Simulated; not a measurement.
A run of the program is set up as follows.

File input.yaml:

```yaml
crystal:
  lattice:
    - [4.8095, 2.7767661197, 1.0499666667]
    - [-4.8095, 2.7767661197, 1.0499666667]
    - [0.0, -5.5535322393, 1.0499666667]
  atoms:
    - { symbol: Ni, position: [0.26362, 0.00019, 0.00019], spin: 1.0 }
    - { symbol: Ni, position: [0.00019, 0.00019, 0.26362], spin: 1.0 }
    - { symbol: Ni, position: [0.00019, 0.26362, 0.00019], spin: 1.0 }
    - { symbol: S, position: [0.3916, 0.7288, 0.7288] }
    - { symbol: S, position: [0.7288, 0.7288, 0.3916] }
    - { symbol: S, position: [0.7288, 0.3916, 0.7288] }
hamiltonian:
  xc: blyp
  pseudopotentials: { kind: paw }
  dispersion: d3bj
magnetization:
  spin_polarized: true
kpoints:
  mp_grid: { grid: [9, 9, 9] }
scf:
  occupations: { method: fermi_dirac, width: 0.05 }
output:
  forces: true
  stress: true
relax:
  f_tol: 0.01
  max_steps: 40
  cell: { stress_tol: 0.05 }
```

Potentials or basis: built-in PAW.

Run with:

```console
$ dft run input.yaml --threads 2 --pin off --max-ram 5632MiB --backend cpu --events-out ev --progress --plain --runs-dir out
```

**Question.** Estimate the space group after relaxing (to 0.05 Å).

**Answer.** R3m (No. 160).

**Question.** What does it give for the relaxed volume?

**Answer.** 13.76 Å³/atom.

**Question.** Estimate the net moment.

**Answer.** 0.00 μB per cell.

Forces on the atoms (eV/Å):
```
Ni  -0.004 -0.002 -0.003
Ni   0.000  0.005 -0.003
Ni   0.004 -0.002 -0.003
S    0.001  0.001  0.003
S    0.000 -0.001  0.003
S   -0.001  0.001  0.003
```

Caveat: the plane-wave basis is chosen anew once the cell has moved, so the energies of steps on either side of that aren't comparable; the PAW data sets come from PBE, with cores solved anew for the run's functional, which leaves a small shift of forces and pressure; the starting moments weren't kept.

Run time: the BLYP+D3(BJ) cell relaxation behind this (6 atoms in its input) took 2.7 min (wall time) on 2 threads of Intel Xeon Platinum 8259CL (Skylake/Cascade Lake), with a peak memory of 0.76 GiB. The host was shared, and the program was a development build.
